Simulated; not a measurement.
Task: Fermi-surface readings of MoPt3, space group Pmm2, with the Python package of the program (0.2.0). Give the script and its output. Use: PBEsol, PAW, the default cutoff (420 eV here), 8×5×5 k-points, Methfessel-Paxton smearing of 0.1 eV.

```cif
data_structure
_symmetry_space_group_name_H-M 'P 1'
_symmetry_Int_Tables_number 1
_cell_length_a 2.7929
_cell_length_b 4.5647
_cell_length_c 4.8978
_cell_angle_alpha 90.000
_cell_angle_beta 90.000
_cell_angle_gamma 90.000
_cell_volume 62.44
loop_
_atom_site_label
_atom_site_type_symbol
_atom_site_fract_x
_atom_site_fract_y
_atom_site_fract_z
_atom_site_occupancy
Mo1 Mo 0.00000 0.00000 0.15846 1
Pt1 Pt 0.50000 0.50000 0.33798 1
Pt2 Pt 0.50000 0.00000 0.65647 1
Pt3 Pt 0.00000 0.50000 0.84710 1
```

`fermi.py`
```python
"""Fermi surface readings for MoPt3."""

import dft as az

FUNCTIONAL = "PBEsol"
KMESH = (8, 5, 5)
OCCUPATIONS = "Methfessel-Paxton"
SMEARING_WIDTH = 0.1
TOLERANCE = 1e-09

lattice = az.Lattice.of(
    (2.792869, 0.0, 0.0),
    (0.0, 4.564683, 0.0),
    (0.0, 0.0, 4.897808),
)
sites = [
    ("Mo", (0.0, 0.0, 0.158463)),
    ("Pt", (0.5, 0.5, 0.337975)),
    ("Pt", (0.5, 0.0, 0.656466)),
    ("Pt", (0.0, 0.5, 0.847096)),
]
xtal = az.Crystal(lattice=lattice)
for symbol, position in sites:
    xtal = xtal.atom(symbol, position)

calculation = xtal.calculation()
calculation = calculation.functional(FUNCTIONAL).kpoints(*KMESH)
calculation = calculation.occupations(OCCUPATIONS, width=SMEARING_WIDTH)
calculation = calculation.scf(tolerance=TOLERANCE).eigenstates(nscf_kmesh=(12, 8, 6), level_slopes=True)
surface = calculation.run().fermi_surface().to_plain()
for way, reading in surface.items():
    if reading:
        rho_lambda = [f"{v:.3e}" for v in reading["resistivity_times_mean_free_path_ohm_m2"]]
        print(f"{way:24s} area {reading['spin_summed_area_per_ang2']:8.3f} 1/A^2  rho*lambda (ohm m^2) {rho_lambda}")
```

Output of `python fermi.py`:
```text
DeckWarning: basis.ecutwfc = 420 eV, auto-derived from the records' recommended cutoffs: set by Mo (normal level)
DeckWarning: scf.convergence.dr2_threshold = 1e-9 eV is looser than 1e-11 eV, the default for `output.eigenstates.de_dk` on PAW and all-electron files: empty levels that such a close leaves unsettled can have slopes far off; leave scf.convergence.dr2_threshold unset, or set it to the tightest value that every SCF of the run reaches
by_tetrahedra            area   36.138 1/A^2  rho*lambda (ohm m^2) ['5.272e-16', '1.817e-15', '9.098e-16']
by_slopes                area   37.881 1/A^2  rho*lambda (ohm m^2) ['5.039e-16', '1.461e-15', '9.537e-16']
on_every_second_point    area   26.879 1/A^2  rho*lambda (ohm m^2) ['6.347e-16', '2.837e-15', '1.409e-15']
```
(Warnings from the package without file and line.)

What to keep in mind:
- For a metal this k-point mesh is coarse: on a finer one energies can move by several to tens of meV an atom and pressures by half a GPa or more, differences at one mesh by less.
- Spin-orbit coupling, which matters for elements this heavy, is left out.
- The structure comes from a database of computed cells and needn't be a stable or known phase.
- The three readings differ by the mesh error.
- Run time: 39 s on 1 thread of Arm Neoverse V2 (shared host), peak memory 0.47 GiB.
